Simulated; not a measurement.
## WS2: the effect of functional

WS2:

```
CELL_PARAMETERS angstrom
1.55766 0.89932 6.08003
-1.55766 0.89932 6.08003
0.00000 -1.79863 6.08003
ATOMIC_POSITIONS crystal
W 0.00000 0.00000 0.00000
S 0.58100 0.58100 0.58100
S 0.75030 0.75030 0.75030
```

Measurements of this composition are mostly on another form, of space group No. 194.

The cell isn't the ideal one: volume scaled by 0.96.

Alike in all runs:

| Item | Value |
| --- | --- |
| Program | unnamed code |
| Task | single point |
| Potentials or basis | all-electron LAPW, scalar-relativistic |
| Cutoff | 275 eV (chosen from the basis error) |
| Basis error allowed | 0.002 eV/atom |
| k mesh | 10 × 10 × 10 |
| Occupations | fermi-dirac, width 0.05 eV |
| Spin | no spin polarisation |

```tsv
functional	gap on the mesh (eV)	pressure (GPa)	largest force (eV/Å)
LDA	0.94	3.6	0.80
PBEsol	0.97	6.9	1.03
r2SCAN	?	?	?
```

What does the run with functional r2SCAN give?

gap on the mesh 1.13 eV; pressure 10.5 GPa; largest force 1.06 eV/Å.

Caveats: spin-orbit coupling is left out, which moves the levels of the heavy elements; forces of over 1 eV/Å show positions far from the minimum, so gaps and moduli don't describe the material at rest (some runs).

A k mesh can miss the band edges.

Wall-clock times with 3 atoms in the input: LDA single point, 53 s on 2 threads of Arm Neoverse V2; r2SCAN single point, 58 s on 2 threads of Arm Neoverse V2; PBEsol single point, 84 s on 2 threads of Arm Neoverse V1. The times give a sense of scale, and aren't a controlled comparison. The hosts were shared, so the times are rough. The program was a development build.
